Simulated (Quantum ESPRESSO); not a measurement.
# AlRh (Pm-3m) in Quantum ESPRESSO: reference runs

How does AlRh come out in PBE? The cell is run as given and disturbed, and energy against volume gives the equilibrium volume and stiffness.

Everything below comes from runs of Quantum ESPRESSO 7.5. Logs are shortened: lines on timing, memory, paths and dates and some standing lists are left out, and cuts for length are marked.

## Step 1: The structure

The structure is cubic, space group Pm-3m (No. 221). The conventional cell has a = 2.977 Å, b = 2.977 Å, c = 2.977 Å, α = 90.00°, β = 90.00°, γ = 90.00°. Around Rh (site symmetry m-3m) lie 8 Al at 2.58 Å. Al (site symmetry m-3m) is surrounded by 8 Rh at 2.58 Å.

The cell comes from a database or a generator and needn't be the stable form of this composition.

## Step 2: Single point, PBE

pw.in

```
&CONTROL
  calculation = 'scf'
  prefix = 'pwscf'
  outdir = './tmp'
  pseudo_dir = './pseudo'
  tprnfor = .true.
  tstress = .true.
  disk_io = 'low'
/
&SYSTEM
  ibrav = 0
  nat = 2
  ntyp = 2
  ecutwfc = 60
  ecutrho = 440
  nbnd = 16
  occupations = 'smearing'
  smearing = 'fd'
  degauss = 0.00367493
/
&ELECTRONS
  conv_thr = 4d-10
  electron_maxstep = 120
  mixing_beta = 0.5
/
ATOMIC_SPECIES
Rh   102.9055 Rh_ONCV_PBE-1.0.oncvpsp.upf
Al    26.9815 Al.pbe-n-kjpaw_psl.1.0.0.UPF
CELL_PARAMETERS angstrom
   2.9773224700    0.0000000000    0.0000000000
   0.0000000000    2.9773224700    0.0000000000
   0.0000000000    0.0000000000    2.9773224700
ATOMIC_POSITIONS crystal
Rh     0.5000000000    0.5000000000    0.5000000000
Al     0.0000000000    0.0000000000    0.0000000000
K_POINTS automatic
9 9 9 0 0 0
```

pp_density.in

```
&INPUTPP
  prefix = 'pwscf'
  outdir = './tmp'
  filplot = 'density.dat'
  plot_num = 0
/
&PLOT
  nfile = 1
  filepp(1) = 'density.dat'
  iflag = 3
  output_format = 6
  fileout = 'density.cube'
/
```

pp_potential.in

```
&INPUTPP
  prefix = 'pwscf'
  outdir = './tmp'
  filplot = 'potential.dat'
  plot_num = 11
/
&PLOT
  nfile = 1
  filepp(1) = 'potential.dat'
  iflag = 3
  output_format = 6
  fileout = 'potential.cube'
/
```

Potentials or basis: SSSP 1.3 efficiency PBE.

Command:

```sh
OMP_NUM_THREADS=1 pw.x -in pw.in > pw.out
OMP_NUM_THREADS=1 pp.x -in pp_density.in > pp_density.out
OMP_NUM_THREADS=1 pp.x -in pp_potential.in > pp_potential.out
```

pw.out:

```text
This program is part of the open-source Quantum ESPRESSO suite
     for quantum simulation of materials; please cite
         "P. Giannozzi et al., J. Phys.:Condens. Matter 21 395502 (2009);
         "P. Giannozzi et al., J. Phys.:Condens. Matter 29 465901 (2017);
         "P. Giannozzi et al., J. Chem. Phys. 152 154105 (2020);
     in publications or presentations arising from this work. More details at

     file Al.pbe-n-kjpaw_psl.1.0.0.UPF: wavefunction(s)  3S 3P renormalized
     Message from routine setup:
     using ibrav=0 with symmetry is DISCOURAGED, use correct ibrav instead

     G-vector sticks info
     --------------------
     sticks:   dense  smooth     PW     G-vecs:    dense   smooth      PW
     Sum        1101     593    185                27633    11075    1935

     Using Slab Decomposition

     bravais-lattice index     =            0
     lattice parameter (alat)  =       5.6263  a.u.
     unit-cell volume          =     178.1042 (a.u.)^3
     number of atoms/cell      =            2
     number of atomic types    =            2
     number of electrons       =        20.00
     number of Kohn-Sham states=           16
     kinetic-energy cutoff     =      60.0000  Ry
     charge density cutoff     =     440.0000  Ry
     scf convergence threshold =      4.0E-10
     mixing beta               =       0.5000
     number of iterations used =            8  plain     mixing
     Exchange-correlation= SLA  PW   PBX  PBC
                           (   1   4   3   4   0   0   0)

     celldm(1)=   5.626324  celldm(2)=   0.000000  celldm(3)=   0.000000
     celldm(4)=   0.000000  celldm(5)=   0.000000  celldm(6)=   0.000000

     crystal axes: (cart. coord. in units of alat)
               a(1) = (   1.000000   0.000000   0.000000 )
               a(2) = (   0.000000   1.000000   0.000000 )
               a(3) = (   0.000000   0.000000   1.000000 )

     reciprocal axes: (cart. coord. in units 2 pi/alat)
               b(1) = (  1.000000  0.000000  0.000000 )
               b(2) = (  0.000000  1.000000  0.000000 )
               b(3) = (  0.000000  0.000000  1.000000 )

     PseudoPot. # 1 for Rh read from file:
     Rh_ONCV_PBE-1.0.oncvpsp.upf
     Pseudo is Norm-conserving, Zval = 17.0
     Generated using ONCVPSP code by D. R. Hamann
     Using radial grid of 1442 points,  6 beta functions with:
                l(1) =   0
                l(2) =   0
                l(3) =   1
                l(4) =   1
                l(5) =   2
                l(6) =   2

     PseudoPot. # 2 for Al read from file:
     Al.pbe-n-kjpaw_psl.1.0.0.UPF
     Pseudo is Projector augmented-wave + core cor, Zval =  3.0
     Generated using "atomic" code by A. Dal Corso  v.5.1
     Shape of augmentation charge: PSQ
     Using radial grid of 1135 points,  6 beta functions with:
                l(1) =   0
                l(2) =   0
                l(3) =   1
                l(4) =   1
                l(5) =   2
                l(6) =   2
     Q(r) pseudized with 0 coefficients

     atomic species   valence    mass     pseudopotential
     Rh               17.00   102.90550     Rh( 1.00)
     Al                3.00    26.98150     Al( 1.00)

     48 Sym. Ops., with inversion, found

   Cartesian axes

     site n.     atom                  positions (alat units)
         1        Rh     tau(   1) = (   0.5000000   0.5000000   0.5000000  )
         2        Al     tau(   2) = (   0.0000000   0.0000000   0.0000000  )

     number of k points=    35  Fermi-Dirac smearing, width (Ry)=  0.0037
                       cart. coord. in units 2pi/alat
        k(    1) = (   0.0000000   0.0000000   0.0000000), wk =   0.0027435
        k(    2) = (   0.0000000   0.0000000   0.1111111), wk =   0.0164609
        k(    3) = (   0.0000000   0.0000000   0.2222222), wk =   0.0164609
        k(    4) = (   0.0000000   0.0000000   0.3333333), wk =   0.0164609
        k(    5) = (   0.0000000   0.0000000   0.4444444), wk =   0.0164609
        k(    6) = (   0.0000000   0.1111111   0.1111111), wk =   0.0329218
[... 27 lines left out ...]
        k(   34) = (   0.3333333   0.4444444   0.4444444), wk =   0.0658436
        k(   35) = (   0.4444444   0.4444444   0.4444444), wk =   0.0219479

     Dense  grid:    27633 G-vectors     FFT dimensions: (  40,  40,  40)

     Smooth grid:    11075 G-vectors     FFT dimensions: (  27,  27,  27)

     Initial potential from superposition of free atoms

     starting charge      19.9973, renormalised to      20.0000
     Starting wfcs are   14 randomized atomic wfcs +    2 random wfcs

     Self-consistent Calculation

     iteration #  1     ecut=    60.00 Ry     beta= 0.50
     Davidson diagonalization with overlap
     ethr =  1.00E-02,  avg # of iterations =  4.1

     Threshold (ethr) on eigenvalues was too large:
     Diagonalizing with lowered threshold

     Davidson diagonalization with overlap
     ethr =  4.83E-04,  avg # of iterations =  1.2

     total energy              =    -256.56046289 Ry
     estimated scf accuracy    <       0.09518715 Ry

     iteration #  2     ecut=    60.00 Ry     beta= 0.50
     Davidson diagonalization with overlap
     ethr =  4.76E-04,  avg # of iterations =  2.0

     total energy              =    -256.58007540 Ry
     estimated scf accuracy    <       0.05334347 Ry

     iteration #  3     ecut=    60.00 Ry     beta= 0.50
     Davidson diagonalization with overlap
     ethr =  2.67E-04,  avg # of iterations =  1.5

     total energy              =    -256.58875609 Ry
     estimated scf accuracy    <       0.00211342 Ry

     iteration #  4     ecut=    60.00 Ry     beta= 0.50
     Davidson diagonalization with overlap
     ethr =  1.06E-05,  avg # of iterations =  3.1

     total energy              =    -256.58906291 Ry
     estimated scf accuracy    <       0.00006112 Ry

     iteration #  5     ecut=    60.00 Ry     beta= 0.50
     Davidson diagonalization with overlap
     ethr =  3.06E-07,  avg # of iterations =  2.5

     total energy              =    -256.58907295 Ry
     estimated scf accuracy    <       0.00001148 Ry

     iteration #  6     ecut=    60.00 Ry     beta= 0.50
     Davidson diagonalization with overlap
     ethr =  5.74E-08,  avg # of iterations =  1.5

     total energy              =    -256.58907432 Ry
     estimated scf accuracy    <       0.00000004 Ry

     iteration #  7     ecut=    60.00 Ry     beta= 0.50
     Davidson diagonalization with overlap
     ethr =  2.05E-10,  avg # of iterations =  3.6

     total energy              =    -256.58907435 Ry
     estimated scf accuracy    <       0.00000001 Ry

     iteration #  8     ecut=    60.00 Ry     beta= 0.50
     Davidson diagonalization with overlap
     ethr =  7.30E-11,  avg # of iterations =  1.4

     total energy              =    -256.58907436 Ry
     estimated scf accuracy    <          5.4E-10 Ry

     iteration #  9     ecut=    60.00 Ry     beta= 0.50
     Davidson diagonalization with overlap
     ethr =  2.71E-12,  avg # of iterations =  2.1

     End of self-consistent calculation

          k = 0.0000 0.0000 0.0000 (  1365 PWs)   bands (ev):

   -61.3755 -29.2236 -29.2236 -29.2236   6.7213  12.5744  12.5744  15.8138
    15.8138  15.8138  22.6552  22.6552  22.6552  27.1079  27.1079  31.4336

          k = 0.0000 0.0000 0.1111 (  1370 PWs)   bands (ev):

   -61.3743 -29.2410 -29.2222 -29.2222   6.9543  12.6472  12.6500  15.5910
    15.5910  15.8376  21.4636  23.0692  23.0692  26.7352  28.0087  32.2171

          k = 0.0000 0.0000 0.2222 (  1390 PWs)   bands (ev):

   -61.3712 -29.2850 -29.2185 -29.2185   7.6304  12.7355  12.8404  15.0997
    15.0997  15.8985  19.5864  24.1368  24.1368  25.8540  29.0251  33.5435

          k = 0.0000 0.0000 0.3333 (  1390 PWs)   bands (ev):

   -61.3677 -29.3346 -29.2144 -29.2144   8.6823  12.4101  13.0775  14.6273
    14.6273  15.9691  18.3005  24.9303  25.5753  25.5753  29.6606  31.3811

          k = 0.0000 0.0000 0.4444 (  1414 PWs)   bands (ev):

   -61.3655 -29.3668 -29.2117 -29.2117   9.9840  11.4063  13.2443  14.3533
    14.3533  16.0159  17.8596  24.3579  27.1445  27.1445  29.4613  29.4617

          k = 0.0000 0.1111 0.1111 (  1382 PWs)   bands (ev):

   -61.3731 -29.2401 -29.2389 -29.2207   7.1832  12.7126  12.7417  15.3476
    15.5676  15.6714  21.6278  22.0200  23.4738  27.0018  28.5600  32.8242

          k = 0.0000 0.1111 0.2222 (  1392 PWs)   bands (ev):

   -61.3700 -29.2833 -29.2357 -29.2171   7.8454  12.8075  12.9383  14.8517
    15.1260  15.7002  19.8524  22.7502  24.5204  26.4355  29.8371  32.4224

          k = 0.0000 0.1111 0.3333 (  1389 PWs)   bands (ev):

   -61.3665 -29.3327 -29.2313 -29.2129   8.8705  12.4564  13.1758  14.5140
    14.6629  15.7762  18.4471  23.7357  25.8392  25.9335  30.2572  30.8567

          k = 0.0000 0.1111 0.4444 (  1404 PWs)   bands (ev):

   -61.3643 -29.3648 -29.2285 -29.2102  10.1379  11.4487  13.3593  14.3743
    14.3923  15.8277  17.8646  24.1768  26.1107  27.5286  28.4967  29.4365

          k = 0.0000 0.2222 0.2222 (  1396 PWs)   bands (ev):

   -61.3670 -29.2804 -29.2776 -29.2134   8.4586  12.8332  13.2367  14.4156
    15.1255  15.3222  19.9328  21.4349  25.5005  26.3462  30.7287  31.5455

          k = 0.0000 0.2222 0.3333 (  1387 PWs)   bands (ev):

   -61.3635 -29.3279 -29.2740 -29.2092   9.3744  12.4731  13.5165  14.3503
    14.7534  15.3365  18.6783  22.0849  25.5941  26.7634  29.2156  31.3386

          k = 0.0000 0.2222 0.4444 (  1398 PWs)   bands (ev):

   -61.3613 -29.3596 -29.2709 -29.2065  10.3994  11.7086  13.7017  14.4810
    14.4935  15.3938  17.8372  23.2003  24.5423  28.0233  28.1994  29.9264

          k = 0.0000 0.3333 0.3333 (  1380 PWs)   bands (ev):

   -61.3601 -29.3234 -29.3213 -29.2050  10.0029  12.3865  14.0108  14.3803
    14.8150  14.9434  18.3793  21.3638  24.4860  27.5118  29.0704  31.4122

          k = 0.0000 0.3333 0.4444 (  1397 PWs)   bands (ev):

   -61.3579 -29.3537 -29.3188 -29.2022  10.4425  12.3334  14.2479  14.6132
    14.6862  14.9578  17.6417  21.9001  23.1275  27.8229  29.0843  31.5809
[... 58 lines left out ...]
   -61.3628 -29.2754 -29.2719 -29.2719   9.1884  13.2607  13.2607  14.6039
    14.6039  14.6063  21.3399  21.3399  22.4879  29.1405  29.1767  29.1767

          k = 0.2222 0.2222 0.3333 (  1404 PWs)   bands (ev):

   -61.3594 -29.3214 -29.2692 -29.2674   9.9502  12.9359  13.1674  14.3114
    14.7360  15.1006  19.6490  22.5660  22.9482  27.2787  27.3095  30.1612

          k = 0.2222 0.2222 0.4444 (  1410 PWs)   bands (ev):

   -61.3572 -29.3528 -29.2660 -29.2644  10.6946  12.3163  13.0375  14.2394
    14.8429  16.0260  18.2161  23.6437  23.8280  25.7185  25.8451  30.4368

          k = 0.2222 0.3333 0.3333 (  1410 PWs)   bands (ev):

   -61.3560 -29.3171 -29.3153 -29.2636  10.4593  12.7179  13.0487  14.3748
    15.2104  15.3356  19.7980  21.4975  23.3468  25.3993  27.9208  28.5993

          k = 0.2222 0.3333 0.4444 (  1402 PWs)   bands (ev):

   -61.3538 -29.3472 -29.3127 -29.2605  10.8226  12.5741  12.8002  14.3688
    15.3602  16.5797  18.4582  21.9989  23.2895  24.5842  26.9009  28.9067

          k = 0.2222 0.4444 0.4444 (  1396 PWs)   bands (ev):

   -61.3516 -29.3437 -29.3434 -29.2575  10.8287  12.6493  12.7518  14.3097
    16.4852  17.1090  18.1971  21.1436  21.7376  24.9847  27.7441  27.9400

          k = 0.3333 0.3333 0.3333 (  1412 PWs)   bands (ev):

   -61.3526 -29.3125 -29.3103 -29.3103  10.8524  12.5150  12.5150  15.3320
    15.3320  15.7728  21.1103  21.1103  21.5678  26.0924  26.4800  26.4800

          k = 0.3333 0.3333 0.4444 (  1409 PWs)   bands (ev):

   -61.3504 -29.3419 -29.3084 -29.3071  11.1256  12.2194  12.3205  15.4022
    15.6638  17.2874  19.2134  21.2997  22.5269  24.6722  25.3398  27.1738

          k = 0.3333 0.4444 0.4444 (  1399 PWs)   bands (ev):

   -61.3482 -29.3385 -29.3383 -29.3045  11.2513  12.0487  12.0923  15.5973
    16.6831  18.1910  19.4725  20.3887  21.4954  24.3950  25.9212  25.9656

          k = 0.4444 0.4444 0.4444 (  1400 PWs)   bands (ev):

   -61.3460 -29.3352 -29.3349 -29.3349  11.5463  11.7492  11.7492  16.7484
    16.7484  19.2500  19.7308  20.6342  20.6342  24.4867  24.4867  24.9145

     the Fermi energy is    17.4690 ev

!    total energy              =    -256.58907436 Ry
     estimated scf accuracy    <          4.1E-12 Ry
     smearing contrib. (-TS)   =      -0.00018231 Ry
     internal energy E=F+TS    =    -256.58889204 Ry

     The total energy is F=E-TS. E is the sum of the following terms:
     one-electron contribution =     -85.94687956 Ry
     hartree contribution      =      53.65563300 Ry
     xc contribution           =     -24.79958727 Ry
     ewald contribution        =    -164.81669187 Ry
     one-center paw contrib.   =     -34.68136634 Ry

     convergence has been achieved in   9 iterations

     Forces acting on atoms (cartesian axes, Ry/au):

     atom    1 type  1   force =     0.00000000    0.00000000    0.00000000
     atom    2 type  2   force =     0.00000000    0.00000000    0.00000000

     Total force =     0.000000     Total SCF correction =     0.000000

     Computing stress (Cartesian axis) and pressure

          total   stress  (Ry/bohr**3)                   (kbar)     P=       42.59
   0.00028951   0.00000000   0.00000000           42.59        0.00        0.00
   0.00000000   0.00028951   0.00000000            0.00       42.59        0.00
   0.00000000   0.00000000   0.00028951            0.00        0.00       42.59

=------------------------------------------------------------------------------=
   JOB DONE.
=------------------------------------------------------------------------------=
```

Wall time 14 s (1 thread of Arm Neoverse V2, shared host); peak memory 0.14 GiB.

Results:

* Free energy: -3491.0722 eV
* Pressure: 4.3 GPa
* Band gap on the k mesh: none (metal or under the smearing width)

## Step 3: Single point, PBE (atoms moved at random, drawn with an rms of 0.05 Å)

pw.in, as its differences from that of step 2:

```diff
@@ -7,3 +7,3 @@
   tstress = .true.
-  disk_io = 'low'
+  disk_io = 'nowf'
 /
@@ -33,4 +33,4 @@
 ATOMIC_POSITIONS crystal
-Rh     0.5000000000    0.5000000000    0.5000000000
-Al     0.0000000000    0.0000000000    0.0000000000
+Rh     0.5244490000    0.5227810000    0.5110150000
+Al    -0.0072240000    0.0063910000    0.0015550000
 K_POINTS automatic
```

Potentials or basis: SSSP 1.3 efficiency PBE.

Command:

```sh
OMP_NUM_THREADS=1 pw.x -in pw.in > pw.out
```

Wall time 80 s (1 thread of Arm Neoverse V2, shared host); peak memory 0.25 GiB.

Results (log left out):

- Free energy: -3491.0324 eV
- Pressure: 5.2 GPa
- Largest force: 0.731 eV/Å
- Band gap on the k mesh: none (metal or under the smearing width)

Forces on the atoms (eV/Å):
```
Rh  -0.624 -0.330 -0.191
Al   0.624  0.330  0.191
```

Stress tensor (GPa, compression positive):
```
4.93 0.73 0.42
0.73 5.23 0.22
0.42 0.22 5.31
```

Levels at points of the mesh, in eV from the Fermi level:
| k point | band 7 | band 8 | band 9 | band 10 | band 11 | band 12 | band 13 | band 14 |
| --- | --- | --- | --- | --- | --- | --- | --- | --- |
| (0.00, 0.00, 0.00) | -4.90 | -1.68 | -1.66 | -1.66 | 5.19 | 5.20 | 5.23 | 9.65 |

## Step 4: Single point, PBE, 12.40 Å³/atom

pw.in, as its differences from that of step 3:

```diff
@@ -29,8 +29,8 @@
 CELL_PARAMETERS angstrom
-   2.9773224700    0.0000000000    0.0000000000
-   0.0000000000    2.9773224700    0.0000000000
-   0.0000000000    0.0000000000    2.9773224700
+   2.9165437328    0.0000000000    0.0000000000
+   0.0000000000    2.9165437328    0.0000000000
+   0.0000000000    0.0000000000    2.9165437328
 ATOMIC_POSITIONS crystal
-Rh     0.5244490000    0.5227810000    0.5110150000
-Al    -0.0072240000    0.0063910000    0.0015550000
+Rh     0.5000000000    0.5000000000    0.5000000000
+Al     0.0000000000    0.0000000000    0.0000000000
 K_POINTS automatic
```

Command:

```sh
OMP_NUM_THREADS=1 pw.x -in pw.in > pw.out
```

Run time: 11 s. Hardware: 1 thread of Arm Neoverse V2, shared host; peak memory 0.13 GiB.

Results (log left out):

```yaml
Free_energy: -3490.9545 eV
Pressure: 19.6 GPa
Band_gap_on_the_k_mesh: none (metal or under the smearing width)
```

(Part 1 of 2 ends here.)
